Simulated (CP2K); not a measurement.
Write the native input for CP2K 2026.2 that does the following.

```yaml
Task: band structure
Functional: PBEsol
Potentials_or_basis: GTH_SOC_POTENTIALS Nb GTH-PBE-q13, Sr GTH-PBE-q10, O GTH-PBE-q6; DZVP-MOLOPT-SR-GTH basis
Density_cutoff: 8163 eV
k_mesh: 7 × 7 × 7
Occupations: fermi-dirac, width 0.05 eV
Spin: spin-orbit coupling, no magnetisation
SCF_solver: diagonalisation with k points
Quickstep_method: GPW
EPS_DEFAULT: 1.0E-9
EPS_SCF: 1.0E-6
MAX_SCF: 100
SCF_GUESS: ATOMIC
Mesh_centred_on_Gamma: yes
CHOLESKY: OFF
EPS_EIGVAL: 1.0E-7
MIXING_METHOD: BROYDEN_MIXING
MIXING_ALPHA: 0.4
NBUFFER: 8
NGRIDS: 4
Basis_sets: Nb DZVP-MOLOPT-SR-GTH-q13, Sr DZVP-MOLOPT-SR-GTH-q10, O DZVP-MOLOPT-SR-GTH-q6
ADDED_MOS: "[19]"
Points_a_segment_of_the_path_NPOINTS: 6
Bands_added_on_the_path: 4
MPI_ranks: 4
REL_CUTOFF_Ry: 60 Ry
MIXING_BETA_1/bohr: 1.5 1/bohr
Soc_after_scf: yes
CUTOFF_of_the_grids: 600 Ry
```

Crystal: SrNbO3.

```
Nb Sr O
1.0
     4.06969    0.00000    0.00000
     0.00000    4.06969    0.00000
     0.00000    0.00000    4.06969
Nb Sr O
1 1 3
Direct
  0.00000 0.00000 0.00000
  0.50000 0.50000 0.50000
  0.50000 0.00000 0.00000
  0.00000 0.00000 0.50000
  0.00000 0.50000 0.00000
```

The cell comes from a database or a generator and needn't be the stable form of this composition.

One way to write it, as run:

srnbo3_bands.inp

```
&GLOBAL
  PROJECT srnbo3_bands
  RUN_TYPE ENERGY_FORCE
  PRINT_LEVEL LOW
&END GLOBAL
&FORCE_EVAL
  METHOD QS
  STRESS_TENSOR ANALYTICAL
  &DFT
    BASIS_SET_FILE_NAME BASIS_MOLOPT
    POTENTIAL_FILE_NAME GTH_SOC_POTENTIALS
    &MGRID
      CUTOFF 600
      REL_CUTOFF 60
      NGRIDS 4
    &END MGRID
    &QS
      METHOD GPW
      EPS_DEFAULT 1.0E-9
    &END QS
    &KPOINTS
      SCHEME MONKHORST-PACK 7 7 7
      GAMMA_CENTERED T
    &END KPOINTS
    &SCF
      SCF_GUESS ATOMIC
      EPS_SCF 1.0E-6
      MAX_SCF 100
      ADDED_MOS 19
      CHOLESKY OFF
      EPS_EIGVAL 1.0E-7
      &DIAGONALIZATION ON
        ALGORITHM STANDARD
      &END DIAGONALIZATION
      &MIXING ON
        METHOD BROYDEN_MIXING
        ALPHA 0.4
        BETA 1.5
        NBUFFER 8
      &END MIXING
      &SMEAR ON
        METHOD FERMI_DIRAC
        ELECTRONIC_TEMPERATURE 580.23
      &END SMEAR
    &END SCF
    &XC
      &XC_FUNCTIONAL
        &GGA_X_PBE_SOL
        &END GGA_X_PBE_SOL
        &GGA_C_PBE_SOL
        &END GGA_C_PBE_SOL
      &END XC_FUNCTIONAL
    &END XC
    &PRINT
      &KPOINTS ON
      &END KPOINTS
      &MULLIKEN ON
      &END MULLIKEN
      &MO ON
        ENERGIES T
        OCCUPATION_NUMBERS T
        &EACH
          QS_SCF 0
        &END EACH
        ADD_LAST NUMERIC
      &END MO
      &LOWDIN ON
      &END LOWDIN
      &HIRSHFELD ON
        SHAPE_FUNCTION DENSITY
      &END HIRSHFELD
    &END PRINT
  &END DFT
  &PROPERTIES
    &BANDSTRUCTURE ON
      &BANDSTRUCTURE_PATH
        NPOINTS 6
        SPECIAL_POINT GAMMA 0.00000000 0.00000000 0.00000000
        SPECIAL_POINT X 0.00000000 0.50000000 0.00000000
        SPECIAL_POINT M 0.50000000 0.50000000 0.00000000
        SPECIAL_POINT GAMMA 0.00000000 0.00000000 0.00000000
        SPECIAL_POINT R 0.50000000 0.50000000 0.50000000
        SPECIAL_POINT X 0.00000000 0.50000000 0.00000000
      &END BANDSTRUCTURE_PATH
      &SOC ON
      &END SOC
    &END BANDSTRUCTURE
  &END PROPERTIES
  &SUBSYS
    &CELL
      A 4.0696897567 0.0000000000 0.0000000000
      B 0.0000000000 4.0696897567 0.0000000000
      C 0.0000000000 0.0000000000 4.0696897567
      PERIODIC XYZ
    &END CELL
    &COORD
      SCALED
      Nb  0.0000000000 0.0000000000 0.0000000000
      Sr  0.5000000000 0.5000000000 0.5000000000
      O   0.5000000000 0.0000000000 0.0000000000
      O   0.0000000000 0.0000000000 0.5000000000
      O   0.0000000000 0.5000000000 0.0000000000
    &END COORD
    &KIND Nb
      BASIS_SET DZVP-MOLOPT-SR-GTH-q13
      POTENTIAL GTH-PBE-q13
    &END KIND
    &KIND Sr
      BASIS_SET DZVP-MOLOPT-SR-GTH-q10
      POTENTIAL GTH-PBE-q10
    &END KIND
    &KIND O
      BASIS_SET DZVP-MOLOPT-SR-GTH-q6
      POTENTIAL GTH-PBE-q6
    &END KIND
    &PRINT
      &ATOMIC_COORDINATES ON
      &END ATOMIC_COORDINATES
      &CELL ON
      &END CELL
      &SYMMETRY ON
      &END SYMMETRY
    &END PRINT
  &END SUBSYS
  &PRINT
    &FORCES ON
    &END FORCES
    &STRESS_TENSOR ON
    &END STRESS_TENSOR
  &END PRINT
&END FORCE_EVAL
```

Potentials or basis: GTH_SOC_POTENTIALS Nb GTH-PBE-q13, Sr GTH-PBE-q10, O GTH-PBE-q6; DZVP-MOLOPT-SR-GTH basis.

Run with:

```console
$ OMP_NUM_THREADS=1 mpirun -n 4 cp2k.psmp -i srnbo3_bands.inp -o srnbo3_bands.out
```

Results of the run:

```
Pressure                : -5.4 GPa
Band gap along the path : none (metal or under the smearing width)
Mulliken charges        : Nb +0.45; Sr +1.40; O -0.61 e
Hirshfeld charges       : Nb +0.63; Sr +0.38; O -0.34 e
```

Caveat: Mulliken charges move with the basis; the potentials were made for another functional, which shifts forces and pressure; the basis of atomic orbitals isn't converged, which shifts pressures, moduli and gaps.

It took 31 s on 4 MPI ranks on Arm Neoverse V2, with other jobs on the host.
